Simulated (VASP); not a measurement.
## TaRu under changes of volume

One of the cells (15.779 Å³/atom); the others are scaled copies at fixed shape and fractional positions:

```xyz
2
Lattice="3.1601 0.0000 0.0000 0.0000 3.1601 0.0000 0.0000 0.0000 3.1601" Properties=species:S:1:pos:R:3 pbc="T T T"
Ta    1.5801    1.5801    1.5801
Ru    0.0000    0.0000    0.0000
```

| Quantity | Value |
| --- | --- |
| Program | VASP 6.6.1 |
| Functional | r2SCAN |
| Potentials or basis | VASP PAW PBE potentials, release 64 (Ta_pv, Ru_pv) |
| Cutoff | 520 eV |
| k mesh | 8 × 8 × 8 |
| Occupations | fermi-dirac, width 0.05 eV |
| Spin | no spin polarisation |

```csv
volume (Å³/atom),energy over the lowest point (meV/atom),pressure (GPa)
15.148,22.52,12.0
15.463,5.34,5.7
15.779,0.00,0.0
16.094,5.26,-5.1
16.410,?,?
```

**Question.** What does the run at 16.410 Å³/atom give?

**Answer.** Energy over the lowest point 20.01 meV/atom; pressure -9.6 GPa.

Worked out: A Birch-Murnaghan fit of order 2 (a polynomial in V^(-2/3)) to the other rows has its minimum at 15.77 Å³/atom with B0 = V·E''(V) = 271 GPa. It gives 20.25 meV/atom at 16.410 Å³/atom, against the run's 20.01, and -dE/dV = -9.9 GPa, against -9.6.

Energies are extrapolated to zero smearing.

Caveats: the PAW data sets were made with another functional, which shifts forces and pressure a little.

Time and hardware: 5 timed runs behind this (r2SCAN equation of state; inputs of 2 atoms) took 35 to 46 s of wall time each (median 40 s), on one MPI rank of Intel Xeon Platinum 8488C (Sapphire Rapids). Launch command: `mpirun -np 1 vasp_std > vasp.out`. The hosts were shared with other jobs, which can slow a run.
